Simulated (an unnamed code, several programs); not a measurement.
MgZrF6 (Fm-3m) from a database of computed structures, relaxed with r2SCAN in the unnamed code (plane waves, PAW): it is cubic, Fm-3m (No. 225); conventional cell a = 7.979 Å, 15.88 Å³ an atom. Mg is surrounded by 6 F at 1.98 Å; Zr is surrounded by 6 F at 2.01 Å; F is surrounded by 1 Mg at 1.98 Å and 1 Zr at 2.01 Å. The cell was then scaled with its shape and fractional coordinates held, which makes it stiffer than a relaxed compression. (Simulation; spin polarisation is off.)

```
V (Å³/atom)  E (meV/atom)
     14.923         20.61
     15.876          0.00
     16.352          4.30
     16.829         16.43
```

Task: Pass a cubic E = c₀ + c₁u + c₂u² + c₃u³, with u = V − 15.995 Å³, through these points.

Result: c₀ = 0.27, c₁ = +4.591, c₂ = 19.596, c₃ = -2.2302 (meV and Å³).

Task: Where is the minimum, and what bulk modulus follows?

Result: dE/du = 0 at u = -0.115, so V₀ = 15.88 Å³. B = V₀ d²E/dV² = 15.88 × (2c₂ + 6c₃u) = 15.88 × 40.729 = 647 meV/Å³, and 1 meV/Å³ is 0.16022 GPa: 104 GPa. A third-order Birch-Murnaghan fit to all five points gives 15.88 Å³ and 103 GPa.

Task: Predict the energy and the pressure at the withheld volume, 15.400 Å³.

Result: With u = -0.595: E ≈ 4.95 meV and P = −dE/dV ≈ +3.38 GPa. The run gives 4.90 meV and, from its stress, +3.37 GPa.

Cost: 5 of the runs behind this (r2SCAN single point; inputs of 8 atoms) needed 3.7 to 4.2 s of wall time each (median 4 s), on 2 threads of Arm Neoverse V1. Launch command: `dft run input.yaml --threads 2 --pin off --max-ram 3686MiB --backend cpu --events-out ev --progress --plain --runs-dir out`. The hosts were shared, and the unnamed code was a development build.
